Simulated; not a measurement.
Geometry optimisation: input, command and trajectory.

```yaml
crystal:
  lattice:
    - [5.0832710557, 5.0832710557, 7.0988987441]
    - [5.0832710557, -5.0832710557, -7.0988987441]
    - [-5.0832710557, 5.0832710557, -7.0988987441]
  atoms:
    - { symbol: Si, position: [0.7060628816, 0.6030314408, 0.6030314408] }
    - { symbol: Si, position: [0.7060628816, 0.1030314408, 0.1030314408] }
    - { symbol: Si, position: [0.2060628816, 0.1030314408, 0.6030314408] }
    - { symbol: Si, position: [0.2060628816, 0.6030314408, 0.1030314408] }
    - { symbol: Si, position: [0.5, 0.5219685592, 0.2280314408] }
    - { symbol: Si, position: [0.5, 0.0219685592, 0.7280314408] }
    - { symbol: Si, position: [0.0, 0.0219685592, 0.2280314408] }
    - { symbol: Si, position: [0.0, 0.5219685592, 0.7280314408] }
    - { symbol: Si, position: [0.5, 0.4780314408, 0.7719685592] }
    - { symbol: Si, position: [0.5, 0.9780314408, 0.2719685592] }
    - { symbol: Si, position: [0.0, 0.9780314408, 0.7719685592] }
    - { symbol: Si, position: [0.0, 0.4780314408, 0.2719685592] }
    - { symbol: Si, position: [0.2939371184, 0.6469685592, 0.6469685592] }
    - { symbol: Si, position: [0.2939371184, 0.1469685592, 0.1469685592] }
    - { symbol: Si, position: [0.7939371184, 0.1469685592, 0.6469685592] }
    - { symbol: Si, position: [0.7939371184, 0.6469685592, 0.1469685592] }
    - { symbol: O, position: [0.8326215824, 0.790344491, 0.7165729352] }
    - { symbol: O, position: [0.8326215824, 0.290344491, 0.2165729352] }
    - { symbol: O, position: [0.3326215824, 0.290344491, 0.7165729352] }
    - { symbol: O, position: [0.3326215824, 0.790344491, 0.2165729352] }
    - { symbol: O, position: [0.1673784176, 0.1339513529, 0.2077229087] }
    - { symbol: O, position: [0.1673784176, 0.6339513529, 0.7077229087] }
    - { symbol: O, position: [0.6673784176, 0.6339513529, 0.2077229087] }
    - { symbol: O, position: [0.6673784176, 0.1339513529, 0.7077229087] }
    - { symbol: O, position: [0.8326215824, 0.5422770913, 0.6160486471] }
    - { symbol: O, position: [0.8326215824, 0.0422770913, 0.1160486471] }
    - { symbol: O, position: [0.3326215824, 0.0422770913, 0.6160486471] }
    - { symbol: O, position: [0.3326215824, 0.5422770913, 0.1160486471] }
    - { symbol: O, position: [0.4262284442, 0.5915729352, 0.7589513529] }
    - { symbol: O, position: [0.4262284442, 0.0915729352, 0.2589513529] }
    - { symbol: O, position: [0.9262284442, 0.0915729352, 0.7589513529] }
    - { symbol: O, position: [0.9262284442, 0.5915729352, 0.2589513529] }
    - { symbol: O, position: [0.1673784176, 0.5334270648, 0.459655509] }
    - { symbol: O, position: [0.1673784176, 0.0334270648, 0.959655509] }
    - { symbol: O, position: [0.6673784176, 0.0334270648, 0.459655509] }
    - { symbol: O, position: [0.6673784176, 0.5334270648, 0.959655509] }
    - { symbol: O, position: [0.5737715558, 0.4910486471, 0.6584270648] }
    - { symbol: O, position: [0.5737715558, 0.9910486471, 0.1584270648] }
    - { symbol: O, position: [0.0737715558, 0.9910486471, 0.6584270648] }
    - { symbol: O, position: [0.0737715558, 0.4910486471, 0.1584270648] }
    - { symbol: O, position: [0.4262284442, 0.334655509, 0.1672770913] }
    - { symbol: O, position: [0.4262284442, 0.834655509, 0.6672770913] }
    - { symbol: O, position: [0.9262284442, 0.834655509, 0.1672770913] }
    - { symbol: O, position: [0.9262284442, 0.334655509, 0.6672770913] }
    - { symbol: O, position: [0.5737715558, 0.5827229087, 0.415344491] }
    - { symbol: O, position: [0.5737715558, 0.0827229087, 0.915344491] }
    - { symbol: O, position: [0.0737715558, 0.0827229087, 0.415344491] }
    - { symbol: O, position: [0.0737715558, 0.5827229087, 0.915344491] }
    - { symbol: Cu, position: [0.125, 0.8125, 0.8125], spin: 2.0 }
  host:
    lattice:
      - [5.0832710557, 0.0, 0.0]
      - [0.0, 5.0832710557, 0.0]
      - [0.0, 0.0, 7.0988987441]
    atoms:
      - { symbol: Si, position: [0.7060628816, 0.7060628816, 0.5] }
      - { symbol: Si, position: [0.7939371184, 0.2060628816, 0.75] }
      - { symbol: Si, position: [0.2060628816, 0.7939371184, 0.25] }
      - { symbol: Si, position: [0.2939371184, 0.2939371184, 0.0] }
      - { symbol: O, position: [0.9063931382, 0.7588500266, 0.3257041561] }
      - { symbol: O, position: [0.0936068618, 0.2411499734, 0.8257041561] }
      - { symbol: O, position: [0.7588500266, 0.9063931382, 0.6742958439] }
      - { symbol: O, position: [0.2588500266, 0.5936068618, 0.0757041561] }
      - { symbol: O, position: [0.2411499734, 0.0936068618, 0.1742958439] }
      - { symbol: O, position: [0.4063931382, 0.7411499734, 0.4242958439] }
      - { symbol: O, position: [0.5936068618, 0.2588500266, 0.9242958439] }
      - { symbol: O, position: [0.7411499734, 0.4063931382, 0.5757041561] }
basis:
  ecutwfc: 420
  xc_grid: 2
kpoints:
  mp_grid: { grid: [2, 2, 2], shift: [0.5, 0.5, 0.5] }
hamiltonian:
  xc: pbe
scf:
  occupations: { method: gaussian, width: 0.01 }
output:
  forces: true
  stress: false
  eigenvalues: true
  populations: true
  charged_corrections:
    defect_position: [0.125, 0.8125, 0.8125]
    epsilon: [[4.1123, 0.0, 0.0], [0.0, 4.1123, 0.0], [0.0, 0.0, 3.9219]]
  write_density: true
  write_potential: true
  elf: true
  volumetric_format: npy
magnetization:
  spin_polarized: true
relax:
  adjacent_minimum: "off"
  f_tol: 0.025
  max_steps: 45
```

```bash
dft run input.yaml --threads 4 --pin off --max-ram 10240MiB --backend cpu --events-out ev --progress --plain --runs-dir out
```

The calculation used an electronic-structure code, DFT PBE, scalar-relativistic, plane waves, PAW.

The cell holds a point defect: Cu interstitial, neutral.

Of 12 frames 4 are shown, positions in Å and forces in eV/Å; the SCF threshold varies from step to step.

```xyz
49
Lattice="5.0833 5.0833 7.0989 5.0833 -5.0833 -7.0989 -5.0833 5.0833 -7.0989" Properties=species:S:1:pos:R:3:forces:R:3 pbc="T T T" step=1 free_energy_over_end_meV_per_atom=15.54
Si    3.5891    3.5891   -3.5494   -0.3336   -0.3336    0.0000
Si    3.5891    3.5891    3.5494   -0.0423   -0.0423    0.0000
Si   -1.4942    3.5891   -3.5494    0.3067   -0.0476    0.1200
Si    3.5891   -1.4942   -3.5494   -0.0476    0.3067   -0.1200
Si    4.0358    1.0475   -1.7747    0.0286   -0.0326    0.0389
Si   -1.0475    6.1307   -1.7747   -0.1081    0.0314   -0.1026
Si   -1.0475    1.0475   -1.7747   -0.0214   -0.0311   -0.0151
Si   -1.0475    1.0475   -8.8736   -0.2676    0.0801    0.1721
Si    1.0475    4.0358   -5.3242   -0.0326    0.0286   -0.0389
Si    6.1307   -1.0475   -5.3242    0.0314   -0.1081    0.1026
Si    1.0475   -1.0475  -12.4231    0.0801   -0.2676   -0.1721
Si    1.0475   -1.0475   -5.3242   -0.0311   -0.0214    0.0151
Si    1.4942    1.4942   -7.0989    0.2763    0.0649    0.3234
Si    1.4942    1.4942    0.0000    0.0649    0.2763   -0.3234
Si    1.4942    6.5774    0.0000   -0.0745   -0.0745    0.0000
Si    6.5774    1.4942    0.0000    0.0097    0.0097    0.0000
O     4.6074    3.8574   -4.7868   -0.5361   -0.5340   -0.3612
O     4.6074    3.8574    2.3121    0.0287    0.0109   -0.0259
O    -0.4758    3.8574   -4.7868   -0.0083    0.0053   -0.0063
O     4.6074   -1.2258   -4.7868   -0.0851    0.0399    0.0120
O     0.4758    1.2258   -1.2373    0.0076    0.0043    0.0103
O     0.4758    1.2258   -8.3362    0.0529    0.1534    0.5926
O     5.5591    1.2258   -1.2373   -0.0098    0.0025   -0.0097
O     0.4758    6.3091   -1.2373    0.0368    0.0031    0.0244
O     3.8574    4.6074   -2.3121   -0.5340   -0.5361    0.3612
O     3.8574    4.6074    4.7868    0.0109    0.0287    0.0259
O    -1.2258    4.6074   -2.3121    0.0399   -0.0851   -0.0120
O     3.8574   -0.4758   -2.3121    0.0053   -0.0083    0.0063
O     1.3158    3.0175   -6.5615    0.0057    0.0115   -0.0087
O     1.3158    3.0175    0.5374    0.0082   -0.0451   -0.0570
O     1.3158    8.1007    0.5374   -0.0140    0.0834    0.0533
O     6.3991    3.0175    0.5374   -0.0003   -0.0019   -0.0094
O     1.2258    0.4758   -5.8616    0.0043    0.0076   -0.0103
O    -3.8574    5.5591   -5.8616    0.1534    0.0529   -0.5926
O     1.2258    5.5591    1.2373    0.0031    0.0368   -0.0244
O     1.2258    5.5591   -5.8616    0.0025   -0.0098    0.0097
O     2.0658    3.7675   -4.0869    0.0692    0.0166    0.0415
O     7.1491   -1.3158   -4.0869    0.0448    0.1169   -0.0139
O     2.0658   -1.3158  -11.1858    0.3505   -0.5582   -0.0109
O     2.0658   -1.3158   -4.0869    0.0138   -0.0071    0.0057
O     3.0175    1.3158   -0.5374    0.0115    0.0057    0.0087
O     3.0175    1.3158   -7.6363   -0.0451    0.0082    0.0570
O     8.1007    1.3158   -0.5374   -0.0019   -0.0003    0.0094
O     3.0175    6.3991   -0.5374    0.0834   -0.0140   -0.0533
O     3.7675    2.0658   -3.0120    0.0166    0.0692   -0.0415
O    -1.3158    7.1491   -3.0120    0.1169    0.0448    0.0139
O    -1.3158    2.0658   -3.0120   -0.0071    0.0138   -0.0057
O    -1.3158    2.0658  -10.1109   -0.5582    0.3505    0.0109
Cu    0.6354    0.6354  -10.6483    0.8951    0.8951    0.0000
49
Lattice="5.0833 5.0833 7.0989 5.0833 -5.0833 -7.0989 -5.0833 5.0833 -7.0989" Properties=species:S:1:pos:R:3:forces:R:3 pbc="T T T" step=5 free_energy_over_end_meV_per_atom=1.86
Si    3.5791    3.5791   -3.5494   -0.0218   -0.0218    0.0000
Si    3.5898    3.5898    3.5494    0.0783    0.0783    0.0000
Si   -1.4879    3.5574   -3.5825   -0.0443    0.0160   -0.0131
Si    3.5574   -1.4879   -3.5164    0.0160   -0.0443    0.0131
Si    4.0502    1.0581   -1.7707   -0.0184   -0.0114   -0.0015
Si   -1.0752    6.1011   -1.7948   -0.0177   -0.0439    0.0454
Si   -1.0372    1.0429   -1.7863   -0.0068    0.0244    0.0014
Si   -1.0915    1.0222   -8.8542    0.0207    0.0352   -0.0576
Si    1.0581    4.0502   -5.3282   -0.0114   -0.0184    0.0015
Si    6.1011   -1.0752   -5.3041   -0.0439   -0.0177   -0.0454
Si    1.0222   -1.0915  -12.4425    0.0352    0.0207    0.0576
Si    1.0429   -1.0372   -5.3126    0.0244   -0.0068   -0.0014
Si    1.4918    1.5007   -7.0726   -0.0383   -0.0107   -0.0096
Si    1.5007    1.4918   -0.0263   -0.0107   -0.0383    0.0096
Si    1.4486    6.5318    0.0000    0.0342    0.0342    0.0000
Si    6.5950    1.5117    0.0000   -0.0145   -0.0145    0.0000
O     4.5783    3.8205   -4.8100   -0.0128    0.0068    0.0123
O     4.5969    3.8613    2.3044   -0.0336   -0.0045   -0.0077
O    -0.4706    3.8599   -4.8109    0.0045    0.0155   -0.0099
O     4.5795   -1.2505   -4.7582    0.0013   -0.0071    0.0097
O     0.4920    1.2334   -1.2700   -0.0037    0.0073   -0.0207
O     0.4177    1.2331   -8.2676   -0.0332   -0.0114    0.0709
O     5.5738    1.2425   -1.2365    0.0010    0.0121    0.0065
O     0.4452    6.2578   -1.2470    0.0045   -0.0370   -0.0055
O     3.8205    4.5783   -2.2889    0.0068   -0.0128   -0.0123
O     3.8613    4.5969    4.7945   -0.0045   -0.0336    0.0077
O    -1.2505    4.5795   -2.3407   -0.0071    0.0013   -0.0097
O     3.8599   -0.4706   -2.2880    0.0155    0.0045    0.0099
O     1.3447    3.0339   -6.5634    0.0378    0.0209    0.0112
O     1.2915    2.9933    0.5541   -0.0062   -0.0102    0.0088
O     1.2663    8.0601    0.5129   -0.0604   -0.0108   -0.0442
O     6.4142    3.0331    0.5467    0.0171    0.0043    0.0144
O     1.2334    0.4920   -5.8289    0.0073   -0.0037    0.0207
O    -3.8501    5.5010   -5.9302   -0.0114   -0.0332   -0.0709
O     1.1745    5.5285    1.2470   -0.0370    0.0045    0.0055
O     1.2425    5.5738   -5.8624    0.0121    0.0010   -0.0065
O     2.0541    3.7695   -4.0776   -0.0034    0.0029    0.0023
O     7.1446   -1.3064   -4.0755    0.0372    0.0869    0.0225
O     2.0727   -1.4132  -11.2402   -0.0208   -0.1009   -0.0478
O     2.0398   -1.2971   -4.0582   -0.0292    0.0318   -0.0092
O     3.0339    1.3447   -0.5354    0.0209    0.0378   -0.0112
O     2.9933    1.2915   -7.6530   -0.0102   -0.0062   -0.0088
O     8.1164    1.3310   -0.5467    0.0043    0.0171   -0.0144
O     2.9769    6.3496   -0.5129   -0.0108   -0.0604    0.0442
O     3.7695    2.0541   -3.0213    0.0029   -0.0034   -0.0023
O    -1.3064    7.1446   -3.0234    0.0869    0.0372   -0.0225
O    -1.2971    2.0398   -3.0407    0.0318   -0.0292    0.0092
O    -1.4132    2.0727  -10.0565   -0.1009   -0.0208    0.0478
Cu    1.1499    1.1499  -10.6483    0.1122    0.1122    0.0000
49
Lattice="5.0833 5.0833 7.0989 5.0833 -5.0833 -7.0989 -5.0833 5.0833 -7.0989" Properties=species:S:1:pos:R:3:forces:R:3 pbc="T T T" step=8 free_energy_over_end_meV_per_atom=0.03
Si    3.5745    3.5745   -3.5494   -0.0086   -0.0086    0.0000
Si    3.6646    3.6646    3.5494    0.0013    0.0013    0.0000
Si   -1.5132    3.5368   -3.7015   -0.0021    0.0040   -0.0059
Si    3.5368   -1.5132   -3.3974    0.0040   -0.0021    0.0059
Si    4.0841    1.0892   -1.7495    0.0027    0.0020    0.0090
Si   -1.1222    6.0854   -1.8861   -0.0233   -0.0027   -0.0216
Si   -0.9756    1.1048   -1.8123    0.0073    0.0027   -0.0084
Si   -1.1863    0.9752   -8.7476   -0.0053    0.0112    0.0176
Si    1.0892    4.0841   -5.3494    0.0020    0.0027   -0.0090
Si    6.0854   -1.1222   -5.2128   -0.0027   -0.0233    0.0216
Si    0.9752   -1.1863  -12.5491    0.0112   -0.0053   -0.0176
Si    1.1048   -0.9756   -5.2866    0.0027    0.0073    0.0084
Si    1.4836    1.5353   -7.0865    0.0115    0.0041    0.0011
Si    1.5353    1.4836   -0.0123    0.0041    0.0115   -0.0011
Si    1.3111    6.3944    0.0000   -0.0167   -0.0167    0.0000
Si    6.6510    1.5678    0.0000    0.0096    0.0096    0.0000
O     4.5669    3.8415   -4.8088    0.0001    0.0052    0.0139
O     4.6382    3.9591    2.2832    0.0028   -0.0009   -0.0048
O    -0.4583    3.9182   -4.8773    0.0004    0.0039   -0.0017
O     4.6123   -1.4461   -4.6113   -0.0017    0.0013   -0.0039
O     0.5432    1.3391   -1.2859   -0.0067   -0.0030   -0.0047
O     0.3117    1.2466   -8.1744    0.0008   -0.0126   -0.0106
O     5.6021    1.3285   -1.2199   -0.0028    0.0011   -0.0069
O     0.3906    6.0316   -1.2900    0.0107    0.0040    0.0107
O     3.8415    4.5669   -2.2901    0.0052    0.0001   -0.0139
O     3.9591    4.6382    4.8157   -0.0009    0.0028    0.0048
O    -1.4461    4.6123   -2.4876    0.0013   -0.0017    0.0039
O     3.9182   -0.4583   -2.2216    0.0039    0.0004    0.0017
O     1.3894    3.0743   -6.5854   -0.0054    0.0047    0.0045
O     1.3356    2.9392    0.6716   -0.0006    0.0095   -0.0059
O     1.0602    7.9541    0.3885    0.0056    0.0069    0.0069
O     6.4985    3.0731    0.5976   -0.0008    0.0007   -0.0031
O     1.3391    0.5432   -5.8130   -0.0030   -0.0067    0.0047
O    -3.8367    5.3950   -6.0234   -0.0126    0.0008    0.0106
O     0.9483    5.4738    1.2900    0.0040    0.0107   -0.0107
O     1.3285    5.6021   -5.8790    0.0011   -0.0028    0.0069
O     2.0469    3.7751   -4.0724    0.0041    0.0030   -0.0001
O     7.2083   -1.1829   -4.0303    0.0029    0.0032   -0.0014
O     2.0771   -1.6026  -11.4331   -0.0072   -0.0009    0.0063
O     2.0573   -1.2137   -3.9939   -0.0022    0.0004   -0.0031
O     3.0743    1.3894   -0.5135    0.0047   -0.0054   -0.0045
O     2.9392    1.3356   -7.7705    0.0095   -0.0006    0.0059
O     8.1564    1.4152   -0.5976    0.0007   -0.0008    0.0031
O     2.8708    6.1435   -0.3885    0.0069    0.0056   -0.0069
O     3.7751    2.0469   -3.0265    0.0030    0.0041    0.0001
O    -1.1829    7.2083   -3.0686    0.0032    0.0029    0.0014
O    -1.2137    2.0573   -3.1050    0.0004   -0.0022    0.0031
O    -1.6026    2.0771   -9.8636   -0.0009   -0.0072   -0.0063
Cu    1.2541    1.2541  -10.6483   -0.0244   -0.0244    0.0000
49
Lattice="5.0833 5.0833 7.0989 5.0833 -5.0833 -7.0989 -5.0833 5.0833 -7.0989" Properties=species:S:1:pos:R:3:forces:R:3 pbc="T T T" step=12 free_energy_over_end_meV_per_atom=0.00
Si    3.5686    3.5686   -3.5494   -0.0008   -0.0008    0.0000
Si    3.6660    3.6660    3.5494    0.0063    0.0063    0.0000
Si   -1.5117    3.5432   -3.7062    0.0059    0.0004    0.0024
Si    3.5432   -1.5117   -3.3927    0.0004    0.0059   -0.0024
Si    4.0874    1.0881   -1.7425   -0.0020    0.0084    0.0011
Si   -1.1255    6.0869   -1.8862   -0.0035   -0.0097    0.0094
Si   -0.9702    1.1117   -1.8197    0.0079    0.0015    0.0038
Si   -1.1898    0.9728   -8.7460    0.0004   -0.0099   -0.0064
Si    1.0881    4.0874   -5.3564    0.0084   -0.0020   -0.0011
Si    6.0869   -1.1255   -5.2127   -0.0097   -0.0035   -0.0094
Si    0.9728   -1.1898  -12.5507   -0.0099    0.0004    0.0064
Si    1.1117   -0.9702   -5.2792    0.0015    0.0079   -0.0038
Si    1.4812    1.5342   -7.0868    0.0036    0.0034    0.0075
Si    1.5342    1.4812   -0.0121    0.0034    0.0036   -0.0075
Si    1.3077    6.3910    0.0000   -0.0022   -0.0022    0.0000
Si    6.6597    1.5764    0.0000   -0.0005   -0.0005    0.0000
O     4.5673    3.8300   -4.8046   -0.0021    0.0005    0.0016
O     4.6445    3.9582    2.2860   -0.0031   -0.0036    0.0019
O    -0.4601    3.9379   -4.8806   -0.0003    0.0001   -0.0014
O     4.6149   -1.4537   -4.6108    0.0002   -0.0010    0.0009
O     0.5491    1.3408   -1.2918   -0.0088   -0.0005   -0.0020
O     0.3120    1.2299   -8.1743   -0.0082   -0.0019   -0.0099
O     5.6033    1.3434   -1.2153    0.0083    0.0013    0.0065
O     0.3877    6.0272   -1.2895   -0.0018    0.0043   -0.0058
O     3.8300    4.5673   -2.2943    0.0005   -0.0021   -0.0016
O     3.9582    4.6445    4.8129   -0.0036   -0.0031   -0.0019
O    -1.4537    4.6149   -2.4881   -0.0010    0.0002   -0.0009
O     3.9379   -0.4601   -2.2183    0.0001   -0.0003    0.0014
O     1.3742    3.0753   -6.5942   -0.0036    0.0083    0.0039
O     1.3384    2.9387    0.6689    0.0004    0.0037    0.0063
O     1.0581    7.9521    0.3863    0.0089   -0.0040   -0.0007
O     6.5115    3.0785    0.6063   -0.0006    0.0025    0.0039
O     1.3408    0.5491   -5.8071   -0.0005   -0.0088    0.0020
O    -3.8534    5.3953   -6.0235   -0.0019   -0.0082    0.0099
O     0.9440    5.4710    1.2895    0.0043   -0.0018    0.0058
O     1.3434    5.6033   -5.8836    0.0013    0.0083   -0.0065
O     2.0442    3.7666   -4.0811   -0.0033   -0.0006   -0.0021
O     7.2113   -1.1828   -4.0337    0.0078    0.0000    0.0063
O     2.0788   -1.6040  -11.4373   -0.0121    0.0036   -0.0131
O     2.0637   -1.2016   -3.9847   -0.0002   -0.0022   -0.0020
O     3.0753    1.3742   -0.5047    0.0083   -0.0036   -0.0039
O     2.9387    1.3384   -7.7678    0.0037    0.0004   -0.0063
O     8.1617    1.4282   -0.6063    0.0025   -0.0006   -0.0039
O     2.8688    6.1414   -0.3863   -0.0040    0.0089    0.0007
O     3.7666    2.0442   -3.0178   -0.0006   -0.0033    0.0021
O    -1.1828    7.2113   -3.0652    0.0000    0.0078   -0.0063
O    -1.2016    2.0637   -3.1142   -0.0022   -0.0002    0.0020
O    -1.6040    2.0788   -9.8594    0.0036   -0.0121    0.0131
Cu    1.2220    1.2220  -10.6483   -0.0012   -0.0012    0.0000
```

Time: 14 min on 4 threads of Arm Neoverse V1 (shared host), peak memory 3 GiB.